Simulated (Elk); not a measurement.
**Ge under changes of volume**

One of the cells (18.253 Å³/atom); the others are scaled copies at fixed shape and fractional positions:

```xyz
2
Lattice="1.4881 -2.5947 0.0000 1.4881 2.5947 0.0000 0.0000 0.0000 4.7276" Properties=species:S:1:pos:R:3 pbc="T T T"
Ge    1.4881    0.8643    1.1819
Ge    1.4881   -0.8643    3.5457
```

This isn't the form of Ge at room conditions, which is diamond.

- Program: Elk 11.2.3 (patched build)
- Functional: LDA
- Potentials or basis: APW+lo converged
- rgkmax: 10
- k mesh: 10 × 10 × 6
- Occupations: fermi-dirac, width 0.05 eV
- Spin: no spin polarisation

```tsv
volume (Å³/atom)	energy over the lowest point (meV/atom)	largest force (eV/Å)
17.158	10.15	0.002
17.523	2.96	0.001
17.888	0.00	0.000
18.253	0.89	0.000
18.618	5.21	0.001
18.984	12.63	0.001
19.349	?	?
```

Question: What does the run at 19.349 Å³/atom give?

Answer: Energy over the lowest point 22.83 meV/atom; largest force 0.002 eV/Å.

Worked out: A Birch-Murnaghan fit of order 3 (a polynomial in V^(-2/3)) to the other rows has its minimum at 17.98 Å³/atom with B0 = V·E''(V) = 80 GPa and B' = 4.3 at fixed shape and positions, which overstates the stiffness. It gives 22.82 meV/atom at 19.349 Å³/atom, against the run's 22.83.

Energies are extrapolated to zero smearing.

Caveats: some core charge leaks from the spheres.

Run times: 7 timed runs behind this (LDA equation of state; inputs of 2 atoms) took 2.6 to 3 min of wall time each (median 2.8 min), on 2 threads of Arm Neoverse V1. Launch command: `OMP_NUM_THREADS=2 elk`. The hosts were shared with other jobs, which can slow a run.
